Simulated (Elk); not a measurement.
Files that Elk wrote for Nd, in atomic units. The calculation used DFT, PBE, all-electron APW+lo, Dirac cores, scalar-relativistic bands (Elk 11.2.3 with local patches).

```
CELL_PARAMETERS angstrom
0.00000 2.45850 2.45850
2.45850 0.00000 2.45850
2.45850 2.45850 0.00000
ATOMIC_POSITIONS crystal
Nd 0.00000 0.00000 0.00000
```

The cell is COD entry 1538695, as deposited and not checked against the literature; nothing was relaxed.

Sampling and basis: a Γ-centred 12×12×12 k mesh, Fermi–Dirac smearing of 0.0544 eV, R·Kmax = 8 on the mean sphere radius, lmax = 10, spin-polarised from start moments Nd up, ending with a cell moment of 4.06 μB; no run of a second program bears this one out, and levels, gaps and moments can depend on Elk's basis and start.

Where the f shell is localised, expect the real compound to differ from this run without U.

LINENGY.OUT

```
Species : 1 (Nd), atom : 1
 APW functions :
  l = 0, energy derivative = 0 :   0.1500000000    
  l = 1, energy derivative = 0 :   0.1500000000    
  l = 2, energy derivative = 0 :   0.1500000000    
  l = 3, energy derivative = 0 :   0.1500000000    
  l = 4, energy derivative = 0 :   0.1500000000    
  l = 5, energy derivative = 0 :   0.1500000000    
  l = 6, energy derivative = 0 :   0.1500000000    
  l = 7, energy derivative = 0 :   0.1500000000    
  l = 8, energy derivative = 0 :   0.1500000000    
  l = 9, energy derivative = 0 :   0.1500000000    
  l = 10, energy derivative = 0 :   0.1500000000    
 local-orbital functions :
  l.o. = 1, l = 0, energy derivative = 0 :   0.1500000000    
  l.o. = 1, l = 0, energy derivative = 1 :   0.1500000000    
  l.o. = 2, l = 1, energy derivative = 0 :   0.1500000000    
  l.o. = 2, l = 1, energy derivative = 1 :   0.1500000000    
  l.o. = 3, l = 2, energy derivative = 0 :   0.1500000000    
  l.o. = 3, l = 2, energy derivative = 1 :   0.1500000000    
  l.o. = 4, l = 3, energy derivative = 0 :   0.1500000000    
  l.o. = 4, l = 3, energy derivative = 1 :   0.1500000000    
  l.o. = 5, l = 3, energy derivative = 0 :   0.1500000000    
  l.o. = 5, l = 3, energy derivative = 0 :   0.3715607236    
  l.o. = 6, l = 0, energy derivative = 0 :   0.1500000000    
  l.o. = 6, l = 0, energy derivative = 0 :   -1.005998867    
  l.o. = 7, l = 1, energy derivative = 0 :   0.1500000000    
  l.o. = 7, l = 1, energy derivative = 0 :  -0.3009287959    
  l.o. = 8, l = 3, energy derivative = 0 :   0.1500000000    
  l.o. = 8, l = 3, energy derivative = 1 :   0.1500000000    
  l.o. = 8, l = 3, energy derivative = 2 :   0.1500000000
```

EVALCORE.OUT

```
Species :    1 (Nd), atom :    1
 n =  1, l =  0, k =  1 :   -1593.176986    
 n =  2, l =  0, k =  1 :   -257.2404031    
 n =  2, l =  1, k =  1 :   -243.3255465    
 n =  2, l =  1, k =  2 :   -224.2136162    
 n =  3, l =  0, k =  1 :   -55.52172846    
 n =  3, l =  1, k =  1 :   -49.58344208    
 n =  3, l =  1, k =  2 :   -45.76852431    
 n =  3, l =  2, k =  2 :   -35.43402544    
 n =  3, l =  2, k =  3 :   -34.60963516    
 n =  4, l =  0, k =  1 :   -10.72821416    
 n =  4, l =  1, k =  1 :   -8.485704560    
 n =  4, l =  1, k =  2 :   -7.655371071    
 n =  4, l =  2, k =  2 :   -3.969335564    
 n =  4, l =  2, k =  3 :   -3.822036099
```

LSJ.OUT

```
Expectation values are computed only over the muffin-tin
Species : 1 (Nd)
 atom : 1
  L :   0.8431598384E-17  0.7483592677E-18 -0.3459176677E-16
  S :    0.000000000       0.000000000       1.810348957    
  J :   0.8431598384E-17  0.7483592677E-18   1.810348957
```

(1) The reference level, the Fermi level, lies at 0.32221 Ha. How far below it, in eV, is the 4d5/2 level of the first atom?

## Answers

(1) 112.77 eV.

Time and hardware: the Elk run behind this needed 2 min of wall time on one thread (processor not recorded). Command: `OMP_NUM_THREADS=1 elk`.
